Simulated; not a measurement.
Runs of the program on Ir. Symmetry: Fm-3m, No. 225, cubic system. The conventional cell has a = 3.831 Å, b = 3.831 Å, c = 3.831 Å, α = 90.00°, β = 90.00°, γ = 90.00°. Ir (site symmetry m-3m) has 12 Ir at 2.71 Å as nearest neighbours.

| task | level | cell | cutoff (eV) | smearing | basis error allowed | gap on the mesh (eV) | pressure (GPa) | V0 of scaled cells (Å³/atom) | B0 (GPa) |
| --- | --- | --- | --- | --- | --- | --- | --- | --- | --- |
| single point | PBE | as given | 284 | gaussian 0.017 eV | 0.001 eV/atom | none | 11.0 | - | - |
| equation of state | r2SCAN | as given | - | fermi-dirac 0.05 eV | 0.001 eV/atom | - | - | (a) | 378 |
| single point | PBE | as given | 284 | gaussian 0.019 eV | 0.001 eV/atom | none | 11.0 | - | - |
| relaxation of cell and atoms | LDA | relaxed | - | fermi-dirac 0.05 eV | 0.001 eV/atom | - | 0.0 | - | - |
| equation of state | PBEsol | as given | - | fermi-dirac 0.05 eV | 0.0005 eV/atom | - | - | 14.03 | 387 |

Alike in all rows: potentials or basis all-electron LAPW, scalar-relativistic; no spin polarisation; k mesh 12 × 12 × 12.

**Question.** Estimate the missing entries.

**Answer.** (a) 14.19.

A k mesh can miss the band edges, and the runs leave out spin-orbit coupling on Ir.

A gap of «none» marks a metal or a gap under the smearing width.

Not every run made on this cell is shown here.

Wall-clock times: PBE single point (2 runs), 7.6 to 8.1 s each; LDA cell relaxation, 14 s; PBEsol equation of state, 72 s; r2SCAN equation of state, 2.1 min. They ran on one thread of various Arm Neoverse and Intel Xeon processors. The times give a sense of scale, and aren't a controlled comparison. The hosts were shared with other jobs. The program was a development build.
